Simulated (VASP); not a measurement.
Wanted: the native input for a VASP 6.6.1 run.

```yaml
Task: single point
Functional: PBE
Potentials_or_basis: VASP PAW PBE potentials, release 64 (Cu, Pt)
Cutoff: 520 eV
k_mesh: 6 × 6 × 6
Occupations: fermi-dirac, width 0.02 eV
Spin: no spin polarisation
Dipole_correction: no
Further_INCAR_settings: ALGO = Normal; EDIFF = 1e-07; NBANDS = 30
```

The structure of Cu3Pt lies in POSCAR:

```
Cu3Pt
1.0
    3.7254292746      0.0000000000      0.0000000000
    0.0000000000      3.7254292746      0.0000000000
    0.0000000000      0.0000000000      3.7254292746
Cu Pt
3 1
Direct
    0.0000000000      0.5000000000      0.5000000000
    0.5000000000      0.0000000000      0.5000000000
    0.5000000000      0.5000000000      0.0000000000
    0.0000000000      0.0000000000      0.0000000000
```

One way to write it, as run:

INCAR

```
PREC = Accurate
ENCUT = 520
EDIFF = 1E-7
ISMEAR = -1
SIGMA = 0.02
LREAL = F
LASPH = T
NELM = 100
ALGO = Normal
ISIF = 2
LWAVE = F
LCHARG = F
GGA = PE
NBANDS = 30
```

KPOINTS

```
regular mesh
0
Gamma
  6 6 6
```

Potentials or basis: VASP PAW PBE potentials, release 64 (Cu, Pt).

Command:

```console
$ cat potpaw_PBE.64/Cu/POTCAR potpaw_PBE.64/Pt/POTCAR > POTCAR
$ mpirun -np 1 vasp_std > vasp.out
```

Results of the run:

```json
{"Pressure": "0.3 GPa", "Band gap on the k mesh": "none (metal or under the smearing width)"}
```

Run time: 17 s on 1 thread of Intel(R) Xeon(R) 6975P-C (Granite Rapids), on a shared host, peak memory 0.16 GiB.
